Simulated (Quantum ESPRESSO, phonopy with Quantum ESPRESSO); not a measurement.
# BAs (F-43m): phonons against volume, part 7 of 8

Wanted: mode Grüneisen parameters of BAs and a free-energy fit over volumes.

Measurements to reproduce:
- volume expansion coefficient 11.55 1e-6/K near room temperature (given in “Basic Physical Properties of Cubic Boron Arsenide (three times its linear coefficient)”, 2019, arxiv:1911.11281)
- volume expansion coefficient 10.8 1e-6/K near room temperature (given in “Thermal expansion coefficients of high thermal conducting BAs and BP materials (three times its linear coefficient)”, 2019, arxiv:1906.04101)

Quantum ESPRESSO 7.5; DFT LDA, scalar-relativistic, plane waves, GBRV ultrasoft pseudopotentials.

So far. Step 12 (Lattice dynamics at this volume, V/V0 1.015): The time given is that of the 2 pw.x runs on displaced cells behind this step. Step 13 (Self-consistent run, V/V0 0.985): The run ends at a pressure of 2.25 GPa.

## (14) Born charges and dielectric tensor

In a polar crystal the Born charges and ε∞ give the long-range dipole term that a finite supercell misses. They are those of this k-mesh and were not tested on a denser one; where the gap is small they converge slowly, and the LO modes with them.

The input, ph.in:

```
phonons
&INPUTPH
  prefix = 'x'
  outdir = './tmp'
  fildyn = 'x.dyn'
  tr2_ph = 1.0d-18
  epsil  = .true.
/
0.000000000 0.000000000 0.000000000
```

The input, scf.in:

```
&CONTROL
  calculation = 'scf'
  prefix      = 'x'
  outdir      = './tmp'
  pseudo_dir  = './pseudo'
  tprnfor     = .true.
  tstress     = .true.
/
&SYSTEM
  ibrav       = 0
  nat         = 2
  ntyp        = 2
  ecutwfc     = 40.0
  ecutrho     = 240.0
  occupations = 'fixed'
  nbnd        = 6
/
&ELECTRONS
  conv_thr         = 1.0d-12
  mixing_beta      = 0.7
  electron_maxstep = 100
/
ATOMIC_SPECIES
 B      10.8100  B.upf
 As     74.9216  As.upf
CELL_PARAMETERS angstrom
     0.000000000    2.362352481    2.362352481
     2.362352481    0.000000000    2.362352481
     2.362352481    2.362352481    0.000000000
ATOMIC_POSITIONS crystal
 B      0.000000000   0.000000000   0.000000000
 As     0.250000000   0.250000000   0.250000000
K_POINTS automatic
 8 8 8 0 0 0
```

On the command line:

```bash
$ OMP_NUM_THREADS=1 mpirun -n 8 ph.x -nk 8 -in ph.in > ph.out
```

The log of the run:

```text
[banner, memory and clock lines left out]
Program PHONON v.7.5

     ./tmp/x.save/

     IMPORTANT: XC functional enforced from input :
     Exchange-correlation= PZ
                           (   1   1   0   0   0   0   0)
     Any further DFT definition will be discarded
     Please, verify this is what you really want

     G-vector sticks info

     Reading collected, re-writing distributed wavefunctions in ./tmp/

     Number and degeneracy of irreps per q-point
       N         xq(1)         xq(2)         xq(3)   N irreps
[...]
freq (    1) =      -0.210659 [THz] =      -7.026838 [cm-1]
     freq (    2) =      -0.210659 [THz] =      -7.026838 [cm-1]
     freq (    3) =      -0.210659 [THz] =      -7.026838 [cm-1]
     freq (    4) =      21.369005 [THz] =     712.793292 [cm-1]
     freq (    5) =      21.369005 [THz] =     712.793292 [cm-1]
     freq (    6) =      21.369005 [THz] =     712.793292 [cm-1]
 **************************************************************************

     Mode symmetry, T_d (-43m)  point group:

     freq (   1-   3) =         -7.0  [cm-1]   --> T_2  G_15 P_4   I+R
     freq (   4-   6) =        712.8  [cm-1]   --> T_2  G_15 P_4   I+R
```

Wall time 10 s (8 MPI ranks of Arm Neoverse V1, shared host).

ε∞:

```
10.02  0.00  0.00
 0.00 10.02  0.00
 0.00  0.00 10.02
```

The Born charges sum to zero within 0.085 e; the rest is removed before use. Acoustic frequencies in this log differ from zero by the error of the sum rule, which ph.x does not impose.

## (15) A displaced supercell

One atom (for the harmonic constants) or a pair of atoms (for the cubic ones) is moved by a few hundredths of an ångström; the forces on all atoms give a column of force constants. The threshold is tight because the forces are small.

System of this step: BAs. The cell holds 54 atoms: 27 B and 27 As. Cell: a = 10.023 Å, b = 10.023 Å, c = 10.023 Å, α = 60.0°, β = 60.0°, γ = 60.0°. It derives from BAs, repeated 3×3×3.

The input, disp-00001.in:

```
&CONTROL
  calculation = 'scf'
  prefix      = 'x'
  outdir      = './tmp'
  pseudo_dir  = './pseudo'
  tprnfor     = .true.
  disk_io     = 'none'
/
&SYSTEM
  ibrav       = 0
  nat         = 54
  ntyp        = 2
  ecutwfc     = 40.0
  ecutrho     = 240.0
  occupations = 'fixed'
  nbnd        = 110
/
&ELECTRONS
  conv_thr         = 1.0d-11
  mixing_beta      = 0.7
  electron_maxstep = 100
/
ATOMIC_SPECIES
 B      10.8100  B.upf
 As     74.9216  As.upf
CELL_PARAMETERS angstrom
     0.000000000    7.087057444    7.087057444
     7.087057444    0.000000000    7.087057444
     7.087057444    7.087057444    0.000000000
ATOMIC_POSITIONS crystal
 B      0.001995488   0.000000000   0.000000000
 B      0.333333333   0.000000000   0.000000000
 B      0.666666667   0.000000000   0.000000000
 B      0.000000000   0.333333333   0.000000000
 B      0.333333333   0.333333333   0.000000000
 B      0.666666667   0.333333333   0.000000000
 B      0.000000000   0.666666667   0.000000000
 B      0.333333333   0.666666667   0.000000000
 B      0.666666667   0.666666667   0.000000000
 B      0.000000000   0.000000000   0.333333333
 B      0.333333333   0.000000000   0.333333333
 B      0.666666667   0.000000000   0.333333333
 B      0.000000000   0.333333333   0.333333333
 B      0.333333333   0.333333333   0.333333333
 B      0.666666667   0.333333333   0.333333333
 B      0.000000000   0.666666667   0.333333333
 B      0.333333333   0.666666667   0.333333333
 B      0.666666667   0.666666667   0.333333333
 B      0.000000000   0.000000000   0.666666667
 B      0.333333333   0.000000000   0.666666667
 B      0.666666667   0.000000000   0.666666667
 B      0.000000000   0.333333333   0.666666667
 B      0.333333333   0.333333333   0.666666667
 B      0.666666667   0.333333333   0.666666667
 B      0.000000000   0.666666667   0.666666667
 B      0.333333333   0.666666667   0.666666667
 B      0.666666667   0.666666667   0.666666667
 As     0.083333333   0.083333333   0.083333333
 As     0.416666667   0.083333333   0.083333333
 As     0.750000000   0.083333333   0.083333333
 As     0.083333333   0.416666667   0.083333333
 As     0.416666667   0.416666667   0.083333333
 As     0.750000000   0.416666667   0.083333333
 As     0.083333333   0.750000000   0.083333333
 As     0.416666667   0.750000000   0.083333333
 As     0.750000000   0.750000000   0.083333333
 As     0.083333333   0.083333333   0.416666667
 As     0.416666667   0.083333333   0.416666667
 As     0.750000000   0.083333333   0.416666667
 As     0.083333333   0.416666667   0.416666667
 As     0.416666667   0.416666667   0.416666667
 As     0.750000000   0.416666667   0.416666667
 As     0.083333333   0.750000000   0.416666667
 As     0.416666667   0.750000000   0.416666667
 As     0.750000000   0.750000000   0.416666667
 As     0.083333333   0.083333333   0.750000000
 As     0.416666667   0.083333333   0.750000000
 As     0.750000000   0.083333333   0.750000000
 As     0.083333333   0.416666667   0.750000000
 As     0.416666667   0.416666667   0.750000000
 As     0.750000000   0.416666667   0.750000000
 As     0.083333333   0.750000000   0.750000000
 As     0.416666667   0.750000000   0.750000000
 As     0.750000000   0.750000000   0.750000000
K_POINTS automatic
 3 3 3 0 0 0
```

On the command line:

```bash
$ OMP_NUM_THREADS=1 mpirun -n 4 pw.x -nk 4 -in disp-00001.in > disp-00001.out
```

The log of the run:

```text
[banner, memory and clock lines left out]
Program PWSCF v.7.5

     Message from routine setup:
     using ibrav=0 with symmetry is DISCOURAGED, use correct ibrav instead

     G-vector sticks info

     bravais-lattice index     =            0
     lattice parameter (alat)  =      18.9400  a.u.
     unit-cell volume          =    4804.2374 (a.u.)^3
     number of atoms/cell      =           54
     number of atomic types    =            2
     number of electrons       =       216.00
[...]
atom    1 type  1   force =    -0.00037723   -0.00985708   -0.00985708
     atom    2 type  1   force =     0.00023436    0.00032924    0.00032924
     atom    3 type  1   force =    -0.00023072    0.00031374    0.00031374
[...]
atom   53 type  2   force =     0.00008449   -0.00001479   -0.00001479
     atom   54 type  2   force =     0.00000004   -0.00002413   -0.00002413

     Total force =     0.016506     Total SCF correction =     0.000001
     Message from routine punch:
     Nothing written, as per user request (disk_io='none')
[key lines of the parts left out:]
!    total energy              =   -1247.18452154 Ry
convergence has been achieved in  17 iterations
```

It took 14 min on 4 MPI ranks; 56 min of CPU time.

## (16) Lattice dynamics at this volume, V/V0 0.985

This step: DFT LDA, scalar-relativistic, plane waves, GBRV ultrasoft pseudopotentials (phonopy with Quantum ESPRESSO 4.10.0 / 7.5).

Run time: 15 min. Hardware: 8 threads; 1.9 h of CPU time.

Phonopy, LO-TO term from ph.x's tensors. The phonon branches at the labelled points (cm⁻¹):

| point | branch 1 | branch 2 | branch 3 | branch 4 | branch 5 | branch 6 |
| --- | --- | --- | --- | --- | --- | --- |
| Γ | 0 | 0 | 0 | 713 | 713 | 717 |
| halfway | 150 | 150 | 236 | 683 | 683 | 737 |
| X | 189 | 189 | 324 | 643 | 643 | 749 |
| halfway | 189 | 209 | 316 | 643 | 646 | 745 |
| U | 186 | 246 | 295 | 646 | 655 | 737 |
| jump to K | 186 | 246 | 295 | 646 | 655 | 737 |
| halfway | 132 | 172 | 240 | 688 | 694 | 723 |
| Γ | 0 | 0 | 0 | 713 | 713 | 717 |
| halfway | 110 | 110 | 228 | 699 | 699 | 722 |
| L | 138 | 138 | 316 | 686 | 686 | 723 |
| halfway | 174 | 217 | 297 | 661 | 673 | 728 |
| W | 215 | 251 | 278 | 642 | 658 | 732 |
| halfway | 202 | 213 | 309 | 643 | 650 | 742 |
| X | 189 | 189 | 324 | 643 | 643 | 749 |

The phonon branches as a text plot (rows in cm⁻¹):

```
    734 | ****************************   ************************
    702 |*****                  *****************
    671 |     ****         *****                 ***********
    640 |         **********                           **********
    609 |
    578 |
    546 |
    515 |
    484 |
    453 |
    421 |
    390 |
    359 |
    328 |          *****                         ***          ***
    297 |         *     ***                    **   ****   ***
    265 |       **         *****             **         ***
    234 |     **         ** **  *           *          **  **
    203 |          ******     ** **                  ************
    172 |    *  ***      *****  *          *        ***
    140 |  ** **              *******    **    ******
    109 |    *                   **         ***
     78 | ***                      ***  ****
     47 | *                          *  *
     16 |*                            **
         Γ           X  U|K            Γ         L        W     X
```

No mode is imaginary beyond numerical noise along the path. The highest zone-centre mode (no LO–TO term) moved by +1.6 % for a volume change of -1.5 %.

The time given is that of the 2 pw.x runs on displaced cells behind this step.

## (17) Ground state at this cell, V/V0 1.03

A tight ground state at this cell gives the energy of this member; its pressure is the stress at this cutoff, which can carry an offset from the finite basis.

This step: DFT LDA, scalar-relativistic, plane waves, GBRV ultrasoft pseudopotentials (Quantum ESPRESSO 7.5).

System of this step: BAs. It takes space group F-43m (No. 216, cubic). Conventional cell: a = 4.796 Å, b = 4.796 Å, c = 4.796 Å, α = 90.00°, β = 90.00°, γ = 90.00°. Nearest to B lie 4 As at 2.08 Å. Nearest to As lie 4 B at 2.08 Å. Farther neighbours are not listed.

scf.in: that of step 14 with these lines changed.

```diff
@@ -26,5 +26,5 @@
 CELL_PARAMETERS angstrom
-     0.000000000    2.362352481    2.362352481
-     2.362352481    0.000000000    2.362352481
-     2.362352481    2.362352481    0.000000000
+     0.000000000    2.397793046    2.397793046
+     2.397793046    0.000000000    2.397793046
+     2.397793046    2.397793046    0.000000000
 ATOMIC_POSITIONS crystal
```

On the command line:

```bash
$ OMP_NUM_THREADS=1 mpirun -n 8 pw.x -nk 8 -in scf.in > scf.out
```

The log of the run:

```text
[banner, memory and clock lines left out]
Program PWSCF v.7.5

     Message from routine setup:
     using ibrav=0 with symmetry is DISCOURAGED, use correct ibrav instead

     G-vector sticks info

     bravais-lattice index     =            0
     lattice parameter (alat)  =       6.4080  a.u.
     unit-cell volume          =     186.0637 (a.u.)^3
     number of atoms/cell      =            2
     number of atomic types    =            2
     number of electrons       =         8.00
[...]
atom    2 type  2   force =     0.00000000    0.00000000    0.00000000

     Total force =     0.000000     Total SCF correction =     0.000000

     Computing stress (Cartesian axis) and pressure

          total   stress  (Ry/bohr**3)                   (kbar)     P=      -41.44
[...]
-0.00000000  -0.00028172  -0.00000000           -0.00      -41.44       -0.00
  -0.00000000  -0.00000000  -0.00028172           -0.00       -0.00      -41.44

     XML data file, charge density, pseudopotentials, collected wavefunctions
[key lines of the parts left out:]
!    total energy              =     -46.19136049 Ry
convergence has been achieved in  12 iterations
```

The job ended after 1.5 s (8 MPI ranks; 12 s of CPU time).

The run ends at a pressure of -4.14 GPa.

## (18) Zone-centre response

In a polar crystal the Born charges and ε∞ give the long-range dipole term that a finite supercell misses. They are those of this k-mesh and were not tested on a denser one; where the gap is small they converge slowly, and the LO modes with them.

ph.in is that of step 14.

scf.in is that of step 17.

On the command line:

```bash
$ OMP_NUM_THREADS=1 mpirun -n 8 ph.x -nk 8 -in ph.in > ph.out
```

The log of the run:

```text
[banner, memory and clock lines left out]
Program PHONON v.7.5

     ./tmp/x.save/

     IMPORTANT: XC functional enforced from input :
     Exchange-correlation= PZ
                           (   1   1   0   0   0   0   0)
     Any further DFT definition will be discarded
     Please, verify this is what you really want

     G-vector sticks info

     Reading collected, re-writing distributed wavefunctions in ./tmp/

     Number and degeneracy of irreps per q-point
       N         xq(1)         xq(2)         xq(3)   N irreps
[...]
freq (    1) =      -0.259926 [THz] =      -8.670200 [cm-1]
     freq (    2) =      -0.259926 [THz] =      -8.670200 [cm-1]
     freq (    3) =      -0.259926 [THz] =      -8.670200 [cm-1]
     freq (    4) =      20.413622 [THz] =     680.925143 [cm-1]
     freq (    5) =      20.413622 [THz] =     680.925143 [cm-1]
     freq (    6) =      20.413622 [THz] =     680.925143 [cm-1]
 **************************************************************************

     Mode symmetry, T_d (-43m)  point group:

     freq (   1-   3) =         -8.7  [cm-1]   --> T_2  G_15 P_4   I+R
     freq (   4-   6) =        680.9  [cm-1]   --> T_2  G_15 P_4   I+R
```

Elapsed: 10 s, on 8 MPI ranks; 83 s of CPU time.

ε∞:

```
10.23  0.00  0.00
 0.00 10.23  0.00
 0.00  0.00 10.23
```

The Born charges sum to zero within 0.088 e; the rest is removed before use. Acoustic frequencies in this log differ from zero by the error of the sum rule, which ph.x does not impose.

## (19) A displaced supercell

One atom (for the harmonic constants) or a pair of atoms (for the cubic ones) is moved by a few hundredths of an ångström; the forces on all atoms give a column of force constants. The threshold is tight because the forces are small.

System of this step: BAs. The cell holds 54 atoms: 27 B and 27 As. Its edges and angles: a = 10.173 Å, b = 10.173 Å, c = 10.173 Å, α = 60.0°, β = 60.0°, γ = 60.0°. It derives from BAs, repeated 3×3×3.

disp-00001.in: that of step 15 with these lines changed.

```diff
@@ -26,7 +26,7 @@
 CELL_PARAMETERS angstrom
-     0.000000000    7.087057444    7.087057444
-     7.087057444    0.000000000    7.087057444
-     7.087057444    7.087057444    0.000000000
+     0.000000000    7.193379138    7.193379138
+     7.193379138    0.000000000    7.193379138
+     7.193379138    7.193379138    0.000000000
 ATOMIC_POSITIONS crystal
- B      0.001995488   0.000000000   0.000000000
+ B      0.001965993   0.000000000   0.000000000
  B      0.333333333   0.000000000   0.000000000
```

On the command line:

```bash
$ OMP_NUM_THREADS=1 mpirun -n 4 pw.x -nk 4 -in disp-00001.in > disp-00001.out
```

The log of the run:

```text
[banner, memory and clock lines left out]
Program PWSCF v.7.5

     Message from routine setup:
     using ibrav=0 with symmetry is DISCOURAGED, use correct ibrav instead

     G-vector sticks info

     bravais-lattice index     =            0
     lattice parameter (alat)  =      19.2241  a.u.
     unit-cell volume          =    5023.7203 (a.u.)^3
     number of atoms/cell      =           54
     number of atomic types    =            2
     number of electrons       =       216.00
[...]
atom    1 type  1   force =    -0.00033055   -0.00883675   -0.00883675
     atom    2 type  1   force =     0.00020948    0.00028485    0.00028485
     atom    3 type  1   force =    -0.00020529    0.00027078    0.00027078
[...]
atom   53 type  2   force =     0.00007688   -0.00001041   -0.00001041
     atom   54 type  2   force =     0.00000006   -0.00002358   -0.00002358

     Total force =     0.014712     Total SCF correction =     0.000002
     Message from routine punch:
     Nothing written, as per user request (disk_io='none')
[key lines of the parts left out:]
!    total energy              =   -1247.16969856 Ry
convergence has been achieved in  17 iterations
```

Wall time 14 min (4 MPI ranks).

## (20) Lattice dynamics at this volume, V/V0 1.03

This step: DFT LDA, scalar-relativistic, plane waves, GBRV ultrasoft pseudopotentials (phonopy with Quantum ESPRESSO 4.10.0 / 7.5).

It took 16 min on 8 threads; 2 h of CPU time.

Phonopy, LO-TO term from ph.x's tensors. Phonon branches along the path, in cm⁻¹:

| point | branch 1 | branch 2 | branch 3 | branch 4 | branch 5 | branch 6 |
| --- | --- | --- | --- | --- | --- | --- |
| Γ | 0 | 0 | 0 | 681 | 681 | 684 |
| halfway | 148 | 148 | 225 | 646 | 646 | 702 |
| X | 188 | 188 | 310 | 600 | 600 | 713 |
| halfway | 188 | 206 | 302 | 601 | 604 | 708 |
| U | 185 | 239 | 282 | 606 | 615 | 697 |
| jump to K | 185 | 239 | 282 | 606 | 615 | 697 |
| halfway | 132 | 167 | 230 | 653 | 659 | 686 |
| Γ | 0 | 0 | 0 | 681 | 681 | 684 |
| halfway | 109 | 109 | 217 | 665 | 665 | 687 |
| L | 138 | 138 | 300 | 650 | 650 | 685 |
| halfway | 173 | 211 | 284 | 623 | 636 | 687 |
| W | 210 | 247 | 265 | 600 | 622 | 690 |
| halfway | 200 | 210 | 295 | 600 | 610 | 703 |
| X | 188 | 188 | 310 | 600 | 600 | 713 |

The phonon branches as a text plot (rows in cm⁻¹):

```
    698 |********************************************************
    668 |*****                  ****************
    638 |     ****         ******               *********
    609 |         **********                          ***********
    579 |
    549 |
    520 |
    490 |
    460 |
    431 |
    401 |
    371 |
    341 |
    312 |          ******                        ***          ***
    282 |         *      **                    **   *****  ***
    252 |       **        ******             **         ****
    223 |     **        **  **  *           *         **  ****
    193 |    *    **********  ** **                  * ***  *****
    163 |       **          *****          *        ***
    134 |  *****                *****    **  *******
    104 |                        ****       *
     74 | ***                      ***  ****
     45 | *                          *  *
     15 |*                            **
         Γ           X  U|K            Γ         L        W     X
```

No mode is imaginary beyond numerical noise along the path. The highest zone-centre mode (no LO–TO term) moved by -3.0 % for a volume change of +3.0 %.

The time given is that of the 2 pw.x runs on displaced cells behind this step.

## (21) Ground state at this cell, V/V0 0.97

A tight ground state at this cell gives the energy of this member; its pressure is the stress at this cutoff, which can carry an offset from the finite basis.

This step: DFT LDA, scalar-relativistic, plane waves, GBRV ultrasoft pseudopotentials (Quantum ESPRESSO 7.5).

System of this step: BAs. The structure is cubic, space group F-43m (No. 216). The conventional cell has a = 4.701 Å, b = 4.701 Å, c = 4.701 Å, α = 90.00°, β = 90.00°, γ = 90.00°. Nearest to B lie 4 As at 2.04 Å. Nearest to As lie 4 B at 2.04 Å. Farther neighbours are not listed.

scf.in: that of step 18 with these lines changed.

```diff
@@ -26,5 +26,5 @@
 CELL_PARAMETERS angstrom
-     0.000000000    2.397793046    2.397793046
-     2.397793046    0.000000000    2.397793046
-     2.397793046    2.397793046    0.000000000
+     0.000000000    2.350299453    2.350299453
+     2.350299453    0.000000000    2.350299453
+     2.350299453    2.350299453    0.000000000
 ATOMIC_POSITIONS crystal
```

On the command line:

```bash
$ OMP_NUM_THREADS=1 mpirun -n 8 pw.x -nk 8 -in scf.in > scf.out
```

The log of the run:

```text
[banner, memory and clock lines left out]
Program PWSCF v.7.5

     Message from routine setup:
     using ibrav=0 with symmetry is DISCOURAGED, use correct ibrav instead

     G-vector sticks info

     bravais-lattice index     =            0
     lattice parameter (alat)  =       6.2811  a.u.
     unit-cell volume          =     175.2251 (a.u.)^3
     number of atoms/cell      =            2
     number of atomic types    =            2
     number of electrons       =         8.00
[...]
atom    2 type  2   force =    -0.00000000   -0.00000000    0.00000000

     Total force =     0.000000     Total SCF correction =     0.000000

     Computing stress (Cartesian axis) and pressure

          total   stress  (Ry/bohr**3)                   (kbar)     P=       47.23
[...]
-0.00000000   0.00032107  -0.00000000           -0.00       47.23       -0.00
  -0.00000000  -0.00000000   0.00032107           -0.00       -0.00       47.23

     XML data file, charge density, pseudopotentials, collected wavefunctions
[key lines of the parts left out:]
!    total energy              =     -46.19125678 Ry
convergence has been achieved in  19 iterations
```

Wall time 1.8 s (8 MPI ranks).

The run ends at a pressure of 4.72 GPa.

(Part 7 of 8 ends here.)

[Logs are printed without paths, hosts, clocks, repeated set-up lines and the standing remarks that a program may print on its own settings, such as how far it seeks lower states.]

[Hosts, paths, dates, database ids (printed as entryN), source tags and the programs' standing remarks are cut or masked in the printed files.]

[A step with changed settings may run another functional than the one named; its input shows which.]

[Of the runs on displaced cells, only some may be shown.]
